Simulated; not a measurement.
**Polymorphs of Cs₂KMnF₆**

Theory: DFT PBE, scalar-relativistic, plane waves, PAW. Settings: cutoff 420 eV, Γ-centred meshes no coarser than 0.19 Å⁻¹ for metals and 0.3 Å⁻¹ for insulators (2π included), Gaussian smearing.

All energies are static (0 K, no zero-point motion). The comparison covers the computed candidates alone. The k mesh leaves about 4 meV/atom of noise in metals. Compounds of this kind are mostly antiferromagnets with correlated d electrons. The runs began with parallel moments and used no Hubbard U, so such a phase can lie too high, and one that is known to be stable (NiO, say) can come out unstable. Magnetic atoms first started from parallel or listed moments, and other orders weren't tried. The functional can misorder magnetic and non-magnetic phases.

```csv
#,started from,space group,atoms,V (Å³/atom),ΔE (meV/atom),gap on mesh (eV),net m per atom / largest site m (μB)
1,database cell,I4/mmm (No. 139),10,19.5,0,0.77,0.40 / 3.19
2,database cell,Fm-3m (No. 225),10,19.4,17,0.00,0.40 / 3.30
```

The lowest structure: Space group I4/mmm (No. 139), tetragonal, a = 6.396 Å, c = 9.554 Å. K is coordinated by 6 F at 2.61–2.64 Å; around Cs lie 12 F at 3.21–3.31 Å; Mn has 4 F at 1.88 Å and 2 F at 2.16 Å; F on Wyckoff site e (2 atoms of the primitive cell) is coordinated by 1 Mn at 2.16 Å; F on Wyckoff site h (4 atoms of the primitive cell) is coordinated by 1 Mn at 1.88 Å. Its energy against the elements is -2.719 eV/atom. Formation energies are uncorrected and refer to the lowest elemental structures computed at the same level (F₂ as a molecule).

```
K Cs Mn F
1.0
    -3.19796    3.19796    4.77687
     3.19796   -3.19796    4.77687
     3.19796    3.19796   -4.77687
K Cs Mn F
1 2 1 6
Cartesian
  0.0000 0.0000 4.7769
  3.1980 0.0000 2.3884
  0.0000 3.1980 2.3884
  0.0000 0.0000 0.0000
  0.0000 0.0000 2.1645
  0.0000 0.0000 7.3892
  1.3328 1.3328 0.0000
  1.8651 -1.8651 4.7769
  1.8651 1.8651 4.7769
  -1.8651 1.8651 4.7769
```

The second: Space group Fm-3m (No. 225), cubic, a = 9.188 Å. K is coordinated by 6 F at 2.63 Å; Cs has 12 F at 3.27 Å; around Mn lie 6 F at 1.97 Å; F has 1 Mn at 1.97 Å.

Cost: 10 of the runs behind this took 3.8 s to 3.8 min of wall time each (median 66 s), on 1 to 10 threads of various AMD EPYC, Arm Neoverse and Intel Xeon processors (where recorded). Among them: PBE relaxation (2 atoms), 25 s on one thread; PBE cell relaxation (5 runs, 4 to 20 atoms), 36 s to 3.8 min each on 1 to 4 threads. Each time covers all that its run computed. Some hosts were shared with other jobs. The program was a development build.
